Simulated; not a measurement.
KTaF6: ¹⁸¹Ta NMR of the central transition

Cell: a computed structure from the Materials Project (it need not be an observed phase), taken as it stands.

Space group P-4c2 (No. 116); a = 5.2887, c = 9.9723 Å.

| site | Wyckoff | site symmetry | x | y | z |
| --- | --- | --- | --- | --- | --- |
| K | 2c | -4.. | 0.0000 | 0.0000 | 0.0000 |
| Ta | 2b | 2.22 | 0.5000 | 0.5000 | 0.2500 |
| F5 | 4e | ..2 | 0.2418 | 0.2418 | 0.2500 |
| F9 | 8j | 1 | 0.3072 | 0.6724 | 0.1141 |

One atom of each set is listed.

All values are calculated (DFT, PBE, plane waves and PAW (field gradients read without the response of the frozen cores, which leaves them typically 4 to 6 % off), scalar-relativistic, 420 eV cutoff, Γ-centred 4×4×2 k-points, Fermi–Dirac smearing 0.02 eV), not measured.

¹⁸¹Ta has I = 7/2 and Q = 3170 mb (Pyykkö 2018); at 18.8 T its Larmor frequency is ν₀ = 97.1 MHz (from the bare nuclear moment; shielding lowers the observed one by a per cent or two). Only the quadrupole interaction is simulated: positions count from each site's isotropic chemical shift, and shift anisotropy, dipolar and J coupling are left out.

**Question.** Simulate the second-order pattern (static powder, Gaussian broadening 80 kHz) of site Ta (6 F at 1.93 Å).

**Answer.** The calculation gives C_Q = -128 MHz and η = 0.29, so ν_Q = 9.18 MHz and the centre of gravity lies at -4595 ppm (-446 kHz).

offset (kHz), height and a bar:
```
  -2023.4          0 
  -1886.0         17 #####
  -1748.6         49 ###############
  -1611.2         53 ################
  -1473.8         57 #################
  -1336.4         64 ###################
  -1199.0         74 ######################
  -1061.6        100 ##############################
   -924.2         85 #########################
   -786.8         69 #####################
   -649.5         63 ###################
   -512.1         59 ##################
   -374.7         57 #################
   -237.3         56 #################
    -99.9         56 #################
     37.5         50 ###############
    174.9         47 ##############
    312.3         52 ###############
    449.7         61 ##################
    587.1         89 ###########################
    724.5         83 #########################
    861.9         52 ################
    999.3         17 #####
   1136.7          0
```

Without spin–orbit coupling the gradients at and beside Ta can be off by some per cent, at some sites by more.

Cost: the run behind this (16 atoms in its input) took 20 s on one thread of Intel Xeon Platinum 8375C (Ice Lake). The command was `dft run input.yaml --threads 1 --pin off --max-ram 2560MiB --backend cpu --events-out ev --progress --plain --runs-dir out`. The host was shared, so the time is rough. The program was a development build.
